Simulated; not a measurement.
# TiNi (Pm-3m): a series of runs

Runs on TiNi. Level: LDA. Tasks: single point, equation of state.

Everything below comes from runs of the program. Logs are shortened: lines on timing, memory, paths and dates and some standing lists are left out, and cuts for length are marked.

## 1. Starting point

The structure is cubic, space group Pm-3m (No. 221). The conventional cell has a = 2.988 Å, b = 2.988 Å, c = 2.988 Å, α = 90.00°, β = 90.00°, γ = 90.00°. Ni (site symmetry m-3m) is surrounded by 8 Ti at 2.59 Å. Around Ti (site symmetry m-3m) lie 8 Ni at 2.59 Å.

The cell comes from a database or a generator and needn't be the stable form of this composition.

## 2. Single point, LDA, collinear spin, ferromagnetic start, 12.54 Å³/atom (volume scaled by 0.94)

input.yaml reads:

```yaml
crystal:
  lattice:
    - [2.9270680729, 0.0, 0.0]
    - [0.0, 2.9270680729, 0.0]
    - [0.0, 0.0, 2.9270680729]
  atoms:
    - { symbol: Ni, position: [0.0, 0.0, 0.0], spin: 1.0 }
    - { symbol: Ti, position: [0.5, 0.5, 0.5], spin: 1.0 }
hamiltonian:
  xc: lda
  pseudopotentials: { kind: paw }
magnetization:
  spin_polarized: true
kpoints:
  mp_grid: { grid: [9, 9, 9] }
scf:
  occupations: { method: fermi_dirac, width: 0.05 }
output:
  forces: true
  stress: true
  eigenvalues: true
```

Potentials or basis: built-in PAW.

Launch:

```
> dft run input.yaml --threads 2 --pin off --max-ram 5632MiB --backend cpu --events-out ev --progress --plain --runs-dir out
```

Output:

```text
Warning: RAYON_NUM_THREADS=2 ignored (pool sized by the plan → 2); use --threads N
Engine: dft, aarch64-unknown-linux-gnu
Pseudopotentials: kind: paw
Pseudopotential: Ni, paw, valence charge 18, recommended cutoff 420 eV (normal), Ni.paw
Pseudopotential: Ti, paw, valence charge 12, recommended cutoff 420 eV (normal), Ti.paw
Functional definition: SPW92
  exchange = slater_x
  correlation = pw_c
Crystal: 2 atoms, lattice volume = 25.078 Å³
Basis set: ecut = 420 eV, 461 PW (Γ)
Bands: 20, of which v1, the nominal top of the filled ones, is band 15 counted from 1 (14 counted from 0)
Symmetry: 48 space group operations
Space group: Pm-3m (ITA 221), of the structure as read, at distance tolerance 2.9e-5 Å
Magnetic group: BNS 221.92 (UNI 1594), of the structure as read, at distance tolerance 2.9e-5 Å
k-points: 35 of 729
Non-local potential: Ni, projectors of the file, l = 0: 3, l = 1: 2, l = 2: 3, l = 3: 1
Non-local potential: Ti, projectors of the file, l = 0: 3, l = 1: 2, l = 2: 3, l = 3: 1
PAW form: soft (Blöchl's): semilocal exchange-correlation on the pseudo side does not see the compensation charge
PAW frozen core: Ni, regenerated for the run's functional, and the local potential with it (the file was generated under x = pbe(κ = 0.804, μ = 0.2195149727645171), c = pbe(β = 0.06672455060314922))
PAW frozen core: Ti, regenerated for the run's functional, and the local potential with it (the file was generated under x = pbe(κ = 0.804, μ = 0.2195149727645171), c = pbe(β = 0.06672455060314922))
PAW one-centre angular grid: Ni, 590 points (default); XC on 64 Gauss nodes
PAW one-centre angular grid: Ti, 590 points (default); XC on 64 Gauss nodes
Initial density: superposition of atomic densities (chi_scale 0.1, normalization cell)
Starting moments: Σ|m| = 2 μB on 2 of 2 sites
Initial wavefunctions: pseudopotential atomic-orbital guess
Functional: x = slater, c = lda
SCF iter   1: F=—  HF=-8224.324246 eV  |F-HF|=—  |Δ(HF+E_count)|=         —  Δρ=1.19e-1 (↑1.19e-1 ↓4.47e-2)  dr2=1.70e0  dr2_m=1.37e0  M=0.412 μB ∫|m|=0.413 μB  β_m=0.30  ethr=3.10e-3  ⟨swp⟩=3.6  Hψ=5265  notcnv=0
Mixer restart at iter 1: flushing history
preconditioner: auto → none  [metal: Δε(μ)=0.086 eV  Ē_g=5.566 eV  σ=0.050 eV  W_gap=0.40  n_scr=6 (ndim 8)  ℏωp=27.7 eV  f_vac=0.000  D(μ)=1.60/eV (n_scr^D=18)  sad-step TF]
SCF iter   2: F=—  HF=-8223.641438 eV  |F-HF|=—  |Δ(HF+E_count)|=   6.83e-1  Δρ=6.59e-2 (↑6.59e-2 ↓6.50e-2)  dr2=9.69e-1  dr2_m=8.24e-1  M=0.366 μB ∫|m|=0.366 μB  β_m=0.53  ethr=3.10e-3  ⟨swp⟩=2.4  Hψ=2635  notcnv=0
SCF iter   3: F=—  HF=-8224.245737 eV  |F-HF|=—  |Δ(HF+E_count)|=   6.04e-1  Δρ=6.44e-2 (↑6.44e-2 ↓3.10e-2)  dr2=1.10e0  dr2_m=2.84e-1  M=0.256 μB ∫|m|=0.257 μB  β_m=0.50  ethr=3.10e-3  ⟨swp⟩=3.7  Hψ=2947  notcnv=0
SCF iter   4: F=—  HF=-8224.348040 eV  |F-HF|=—  |Δ(HF+E_count)|=   1.02e-1  Δρ=1.84e-2 (↑1.75e-2 ↓1.84e-2)  dr2=1.05e-2  dr2_m=7.22e-2  M=0.144 μB ∫|m|=0.144 μB  β_m=0.58  ethr=3.10e-3  ⟨swp⟩=2.0  Hψ=2254  notcnv=0
SCF iter   5: F=—  HF=-8224.448325 eV  |F-HF|=—  |Δ(HF+E_count)|=   1.00e-1  Δρ=5.20e-3 (↑2.81e-3 ↓5.20e-3)  dr2=9.57e-3  dr2_m=6.23e-4  M=0.030 μB ∫|m|=0.030 μB  β_m=0.75  ethr=3.50e-5  ⟨swp⟩=2.2  Hψ=2383  notcnv=0
SCF iter   6: F=—  HF=-8224.444590 eV  |F-HF|=—  |Δ(HF+E_count)|=   3.74e-3  Δρ=1.46e-3 (↑1.46e-3 ↓4.73e-4)  dr2=5.24e-4  dr2_m=8.84e-5  M=0.007 μB ∫|m|=0.007 μB  β_m=0.70  ethr=3.19e-5  ⟨swp⟩=2.0  Hψ=2223  notcnv=0
SCF iter   7: F=—  HF=-8224.444653 eV  |F-HF|=—  |Δ(HF+E_count)|=   6.29e-5  Δρ=7.45e-4 (↑7.45e-4 ↓4.01e-4)  dr2=2.04e-4  dr2_m=9.85e-6  M=0.003 μB ∫|m|=0.003 μB  β_m=0.85  ethr=1.75e-6  ⟨swp⟩=2.1  Hψ=1920  notcnv=0
SCF iter   8: F=—  HF=-8224.444754 eV  |F-HF|=—  |Δ(HF+E_count)|=   1.01e-4  Δρ=1.32e-4 (↑1.29e-4 ↓1.32e-4)  dr2=1.45e-5  dr2_m=1.36e-7  M=0.001 μB ∫|m|=0.001 μB  β_m=0.93  ethr=6.79e-7  ⟨swp⟩=2.0  Hψ=1812  notcnv=0
SCF iter   9: F=—  HF=-8224.444760 eV  |F-HF|=—  |Δ(HF+E_count)|=   5.66e-6  Δρ=4.65e-5 (↑3.39e-5 ↓4.65e-5)  dr2=1.61e-6  dr2_m=1.94e-8  M=0.000 μB ∫|m|=0.000 μB  β_m=0.96  ethr=4.82e-8  ⟨swp⟩=2.0  Hψ=1847  notcnv=0
SCF iter  10: F=—  HF=-8224.444760 eV  |F-HF|=—  |Δ(HF+E_count)|=   2.77e-7  Δρ=5.18e-6 (↑3.11e-6 ↓5.18e-6)  dr2=7.28e-9  dr2_m=1.46e-9  M=0.000 μB ∫|m|=0.000 μB  β_m=0.93  ethr=5.35e-9  ⟨swp⟩=2.0  Hψ=1934  notcnv=0
SCF iter  11: F=—  HF=-8224.444760 eV  |F-HF|=—  |Δ(HF+E_count)|=   5.70e-9  Δρ=7.65e-6 (↑7.65e-6 ↓7.22e-6)  dr2=3.63e-8  dr2_m=3.88e-10  M=0.000 μB ∫|m|=0.000 μB  β_m=0.93  ethr=2.43e-11  ⟨swp⟩=2.0  Hψ=2493  notcnv=0
SCF iter  12: F=—  HF=-8224.444760 eV  |F-HF|=—  |Δ(HF+E_count)|=   3.84e-9  Δρ=1.29e-6 (↑1.11e-6 ↓1.29e-6)  dr2=9.23e-10  dr2_m=1.50e-11  M=0.000 μB ∫|m|=0.000 μB  β_m=0.93  ethr=2.43e-11  ⟨swp⟩=2.0  Hψ=2439  notcnv=0
SCF iter  13: F=-8224.444760 eV  HF=-8224.444760 eV  |F-HF|=3.82e-11  |Δ(HF+E_count)|=  3.64e-11  Δρ=2.48e-7 (↑2.34e-7 ↓2.48e-7)  dr2=4.21e-11  dr2_m=4.24e-13  M=0.000 μB ∫|m|=0.000 μB  ethr=3.08e-12  ⟨swp⟩=1.1  Hψ=3486  notcnv=0
SCF 1 converged in 13 iterations: F = -8224.444760 eV  dr2 = 4.21e-11
WARN: the starting moments were not kept: the SCF closed with an absolute magnetisation of 2.9e-6 μB, where they sum to 2 μB in size (2 sites). That is at most 0.1 of that sum. Measured as dr2_m measures the in/out step, that magnetisation stands 3.3e-12 eV from none, at or under the dr2_threshold of 1.0e-7 eV: it is no larger than a step whose dr2_m would equal this threshold. The system may hold no moment; this SCF shows only that its start led to no more than that. To try another start: raise the starting moments (crystal.atoms[].spin, magnetization.per_species, magnetization.initial_magnetization, or on a non-collinear deck that types none of these the spinor_matrix: blocks that start its atoms; where the total moment is fixed, keep their sum and leave initial_magnetization as it is; typed ones take the place of any that the run laid by itself, positive ones on a crystal's lanthanoids without a Hubbard term where scf.initial_density.shell_occupations: [] is typed) or, if the notice of its spin-set hold's release reads "site moments contracting" or "site moments show no strong build", lengthen the hold (scf.mixing.spin_hold: { on: { confirm: 4 } }). Each may lead to a state that holds a moment. A second SCF, from the converged charge density, with the starting moments and any scf.initial_density.shell_occupations laid on it anew, would have followed, and was not run: the deck does not ask for one (magnetization.retry_lost_moments is false, the default). To let it run, set magnetization.retry_lost_moments: true and run the deck again, where that key's refused combinations let it; where memory then withholds it, that run's warning says so.
SCF converged after 13 iterations
Magnetization: 0.0000 μB (15.0000 up, 15.0000 down)
Absolute magnetization: 0.0000 μB (∫|ρ↑−ρ↓|, with the PAW one-centre terms)
Spin contamination: 0.0000 ħ² per cell (⟨S²⟩ above its minimum at these occupations)
Per-site moments (μB) at R_I (Å): [(9.418995882169575e-7, 1.0456525652668265), (1.4363791947988622e-6, 1.0456525652668265)]
Free energy (F): -8224.444760 eV
Harris-Foulkes:  -8224.444760 eV  (|F-HF|=3.82e-11)
Internal energy: -8224.417456 eV  (E = F + TS)
E sigma→0 (E₀):  -8224.431108 eV
Entropy (-TS):   -0.027304 eV (-13.652 meV/atom)
Fermi energy:    17.398150 eV
--- Per-component energies (eV) ---
  E_band       = -415.603539
  E_kinetic    = 560.208406
  E_local      = -4446.533134  (includes V_loc(G=0)·N_el)
  E_nonlocal   = 647.660434
  E_hartree    = 1875.966911
  E_xc         = -183.511279
  E_vxc        = -234.105470  (∫ρ·V_xc dr)
  E_paw        = -2560.649609  (= ΣΔE_a)
  E_vpaw       = -694.767680  (= ΣTr[D̂ρ^β])
  E_aug_tail   = 0.000558  (compensation charges beyond the density's cutoff)
  E_ewald      = -4118.319814
  E_core_change = 0.760071  (= ΣΔE_core)
  E_smearing   = -0.027304  (= −TS)
  E_closure    = 0.000000  (closes the sum)
  Σ components = -8224.444760   (vs F -8224.444760, Δ=0.00e0)
--- Forces (eV/Å), atoms counted from 1 ---
  atom   1  Ni    -0.00000000     0.00000000    -0.00000000
  atom   2  Ti     0.00000000    -0.00000000     0.00000000
  max |Σ_I F_I| component: 5.52e-29 eV/Å
--- Stress (GPa, compression-positive) ---
        2.059377      -0.000000       0.000000
       -0.000000       2.059377      -0.000000
        0.000000      -0.000000       2.059377
  P = ⅓ Tr σ = 2.0594 GPa (20.594 kbar)
--- Band table (eV; the first three rows and the last of 70) ---
  k-point 0 ↑: bands = ["-85.4993", "-46.3160", "-46.3160", "-46.3160", "-39.0559", "-15.4493", "-15.4493", "-15.4493", "9.2895", "13.1023", "13.1023", "15.1956", "15.1956", "15.1956", "17.8464", "17.8464", "20.2043", "20.2043", "20.2043", "26.4556"]
  k-point 1 ↑: bands = ["-85.4992", "-46.3185", "-46.3158", "-46.3158", "-39.0505", "-15.4952", "-15.4461", "-15.4461", "9.5449", "13.2070", "13.2155", "15.1786", "15.1786", "15.2322", "17.7328", "17.8901", "19.8593", "19.8593", "20.1590", "25.3546"]
  k-point 2 ↑: bands = ["-85.4988", "-46.3249", "-46.3153", "-46.3153", "-39.0368", "-15.6100", "-15.4378", "-15.4378", "10.2760", "13.4867", "13.5021", "15.1408", "15.1408", "15.3283", "17.4126", "17.9132", "19.1379", "19.1379", "20.0411", "23.4003"]
  k-point 34 ↓: bands = ["-85.4960", "-46.3310", "-46.3310", "-46.3310", "-38.9371", "-15.7245", "-15.7242", "-15.7242", "14.2117", "14.3276", "14.3276", "14.9625", "14.9730", "14.9730", "16.1591", "16.1591", "20.5836", "20.5836", "24.0792", "24.6319"]
```

Run time: 2.1 s. Hardware: 2 threads of Arm Neoverse V1, shared host; peak memory 0.33 GiB.

Results:

```yaml
Free_energy: -8224.4448 eV
Pressure: 2.1 GPa
Band_gap_on_the_k_mesh: none (metal or under the smearing width)
Net_moment: 0.00 μB per cell
Absolute_moment: 0.00 μB per cell
```

Caveat: the PAW data sets come from PBE, with cores solved anew for the run's functional, which leaves a small shift of forces and pressure; the starting moments weren't kept.

## 3. Single point, LDA, collinear spin, ferromagnetic start, 12.81 Å³/atom (volume scaled by 0.96)

Edit input.yaml of step 2 so:

```diff
@@ -2,5 +2,5 @@
   lattice:
-    - [2.9270680729, 0.0, 0.0]
-    - [0.0, 2.9270680729, 0.0]
-    - [0.0, 0.0, 2.9270680729]
+    - [2.9476819075, 0.0, 0.0]
+    - [0.0, 2.9476819075, 0.0]
+    - [0.0, 0.0, 2.9476819075]
   atoms:
```

Potentials or basis: built-in PAW.

Launch:

```
> dft run input.yaml --threads 2 --pin off --max-ram 5632MiB --backend cpu --events-out ev --progress --plain --runs-dir out
```

It took 2.1 s on 2 threads of Arm Neoverse V1, shared host; peak memory 0.33 GiB.

The run converged. Its results:

```yaml
Free_energy: -8224.4448 eV
Pressure: -1.9 GPa
Band_gap_on_the_k_mesh: none (metal or under the smearing width)
Net_moment: 0.00 μB per cell
Absolute_moment: 0.00 μB per cell
```

Caveat: the PAW data sets come from PBE, with cores solved anew for the run's functional, which leaves a small shift of forces and pressure; the starting moments weren't kept.

## 4. Single point, LDA, collinear spin, ferromagnetic start, 13.07 Å³/atom (volume scaled by 0.98)

Edit input.yaml of step 3 so:

```diff
@@ -2,5 +2,5 @@
   lattice:
-    - [2.9476819075, 0.0, 0.0]
-    - [0.0, 2.9476819075, 0.0]
-    - [0.0, 0.0, 2.9476819075]
+    - [2.9680113906, 0.0, 0.0]
+    - [0.0, 2.9680113906, 0.0]
+    - [0.0, 0.0, 2.9680113906]
   atoms:
@@ -21 +21,5 @@
   eigenvalues: true
+  write_density: true
+  write_potential: true
+  elf: true
+  volumetric_format: npy
```

Launch:

```
> dft run input.yaml --threads 2 --pin off --max-ram 5632MiB --backend cpu --events-out ev --progress --plain --runs-dir out
```

Wall time 2.5 s (2 threads of Arm Neoverse V1, shared host); peak memory 0.34 GiB.

The run converged. Its results:

```
Free energy            : -8224.4323 eV
Pressure               : -5.5 GPa
Band gap on the k mesh : none (metal or under the smearing width)
Net moment             : 0.00 μB per cell
Absolute moment        : 0.00 μB per cell
```

Caveat: the PAW data sets come from PBE, with cores solved anew for the run's functional, which leaves a small shift of forces and pressure; the starting moments weren't kept.

## 5. Single point, LDA, collinear spin, ferromagnetic start, 13.34 Å³/atom

Edit input.yaml of step 4 so:

```diff
@@ -2,5 +2,5 @@
   lattice:
-    - [2.9680113906, 0.0, 0.0]
-    - [0.0, 2.9680113906, 0.0]
-    - [0.0, 0.0, 2.9680113906]
+    - [2.98806613, 0.0, 0.0]
+    - [0.0, 2.98806613, 0.0]
+    - [0.0, 0.0, 2.98806613]
   atoms:
@@ -21,5 +21 @@
   eigenvalues: true
-  write_density: true
-  write_potential: true
-  elf: true
-  volumetric_format: npy
```

Launch:

```
> dft run input.yaml --threads 2 --pin off --max-ram 5632MiB --backend cpu --events-out ev --progress --plain --runs-dir out
```

Run time: 2.1 s. Hardware: 2 threads of Arm Neoverse V1, shared host; peak memory 0.33 GiB.

It converged, with:

- Free energy: -8224.4084 eV
- Pressure: -8.7 GPa
- Band gap on the k mesh: none (metal or under the smearing width)
- Net moment: 0.00 μB per cell
- Absolute moment: 0.00 μB per cell

Caveat: the PAW data sets come from PBE, with cores solved anew for the run's functional, which leaves a small shift of forces and pressure; the starting moments weren't kept.

## 6. Single point, LDA, collinear spin, ferromagnetic start, 13.61 Å³/atom (volume scaled by 1.02)

Edit input.yaml of step 5 so:

```diff
@@ -2,5 +2,5 @@
   lattice:
-    - [2.98806613, 0.0, 0.0]
-    - [0.0, 2.98806613, 0.0]
-    - [0.0, 0.0, 2.98806613]
+    - [3.0078552241, 0.0, 0.0]
+    - [0.0, 3.0078552241, 0.0]
+    - [0.0, 0.0, 3.0078552241]
   atoms:
```

Potentials or basis: built-in PAW.

Launch:

```
> dft run input.yaml --threads 2 --pin off --max-ram 5632MiB --backend cpu --events-out ev --progress --plain --runs-dir out
```

Wall time 2.6 s (2 threads of Arm Neoverse V1, shared host); peak memory 0.34 GiB.

It converged, with:

| Item | Value |
| --- | --- |
| Free energy | -8224.3745 eV |
| Pressure | -11.6 GPa |
| Band gap on the k mesh | none (metal or under the smearing width) |
| Net moment | 0.00 μB per cell |
| Absolute moment | 0.00 μB per cell |

Caveat: the PAW data sets come from PBE, with cores solved anew for the run's functional, which leaves a small shift of forces and pressure; the starting moments weren't kept.

## 7. Single point, LDA, collinear spin, ferromagnetic start, 13.87 Å³/atom (volume scaled by 1.04)

Edit input.yaml of step 6 so:

```diff
@@ -2,5 +2,5 @@
   lattice:
-    - [3.0078552241, 0.0, 0.0]
-    - [0.0, 3.0078552241, 0.0]
-    - [0.0, 0.0, 3.0078552241]
+    - [3.0273872988, 0.0, 0.0]
+    - [0.0, 3.0273872988, 0.0]
+    - [0.0, 0.0, 3.0273872988]
   atoms:
@@ -21 +21,5 @@
   eigenvalues: true
+  write_density: true
+  write_potential: true
+  elf: true
+  volumetric_format: npy
```

Launch:

```
> dft run input.yaml --threads 2 --pin off --max-ram 5632MiB --backend cpu --events-out ev --progress --plain --runs-dir out
```

Wall time 3 s (2 threads of Arm Neoverse V1, shared host); peak memory 0.34 GiB.

The run converged. Its results:

```
Free energy            : -8224.3315 eV
Pressure               : -14.2 GPa
Band gap on the k mesh : none (metal or under the smearing width)
Net moment             : 0.00 μB per cell
Absolute moment        : 0.00 μB per cell
```

Caveat: the PAW data sets come from PBE, with cores solved anew for the run's functional, which leaves a small shift of forces and pressure; the starting moments weren't kept.

## 8. Single point, LDA, collinear spin, ferromagnetic start, 14.14 Å³/atom (volume scaled by 1.06)

Edit input.yaml of step 7 so:

```diff
@@ -2,5 +2,5 @@
   lattice:
-    - [3.0273872988, 0.0, 0.0]
-    - [0.0, 3.0273872988, 0.0]
-    - [0.0, 0.0, 3.0273872988]
+    - [3.0466705404, 0.0, 0.0]
+    - [0.0, 3.0466705404, 0.0]
+    - [0.0, 0.0, 3.0466705404]
   atoms:
@@ -21,5 +21 @@
   eigenvalues: true
-  write_density: true
-  write_potential: true
-  elf: true
-  volumetric_format: npy
```

Launch:

```
> dft run input.yaml --threads 2 --pin off --max-ram 5632MiB --backend cpu --events-out ev --progress --plain --runs-dir out
```

Wall time 2.6 s (2 threads of Arm Neoverse V1, shared host); peak memory 0.34 GiB.

The run converged. Its results:

* Free energy: -8224.2804 eV
* Pressure: -16.5 GPa
* Band gap on the k mesh: none (metal or under the smearing width)
* Net moment: 0.00 μB per cell
* Absolute moment: 0.00 μB per cell

Caveat: the PAW data sets come from PBE, with cores solved anew for the run's functional, which leaves a small shift of forces and pressure; the starting moments weren't kept.

## 9. Equation of state, LDA, collinear spin, ferromagnetic start

Potentials or basis: built-in PAW.

This step only gathers the single runs of the series.

Results:

```yaml
Equilibrium_volume: 12.67 Å³/atom
Bulk_modulus: 190 GPa
Pressure_derivative_of_the_bulk_modulus: 4.3
```

Energy against volume, from the lowest point:
```csv
volume (Å³/atom),energy (meV/atom)
12.539,0.04
12.806,0.00
13.073,6.28
13.340,18.20
13.606,35.17
13.873,56.67
14.140,82.23
```
